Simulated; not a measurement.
A crystal relaxed with r2SCAN+rVV10 has space group Cmc2_1 (No. 36) and a = 3.242 Å, b = 12.870 Å, c = 4.021 Å.

| atom | site | x | y | z |
| --- | --- | --- | --- | --- |
| Xx | 4a | 0.0000 | 0.6758 | 0.7488 |
| H | 4a | 0.5000 | 0.5160 | 0.5684 |
| O | 4a | 0.5000 | 0.7851 | 0.7481 |
| O | 4a | 0.5000 | 0.5696 | 0.7453 |

r2SCAN gives a direct gap of 5.01 eV at Y. With HSE06 the gap is 6.32 eV and direct, at Y. Meshes: r2SCAN 8×8×6, HSE06 6×6×4. r2SCAN's ε∞ is 3.5, 3.2 and 3.7 along x, y and z.

**Question.** Which element is Xx?
A. Y
B. Lu
C. La
D. Sc

**Answer.** D. Xx is Sc: ScO2H (Cmc2_1) from a database of computed structures. Around Sc lie 6 O at 2.07–2.15 Å; around H lie 1 O at 0.99 Å; around O lie 4 Sc at 2.07–2.15 Å; around O lie 1 H at 0.99 Å and 2 Sc at 2.12 Å.

The values are computed, spin-unpolarised, and not measurements.

The meshes of the hybrids are coarse, so their gaps aren't converged to the digits shown.

Run times: 7 timed runs behind this (inputs of 8 atoms) needed 3.8 s to 1.8 min of wall time each (median 46 s), on 4 threads of AMD EPYC 9R45 (Zen 5). The hosts were shared, so the times are rough. The program was a development build.
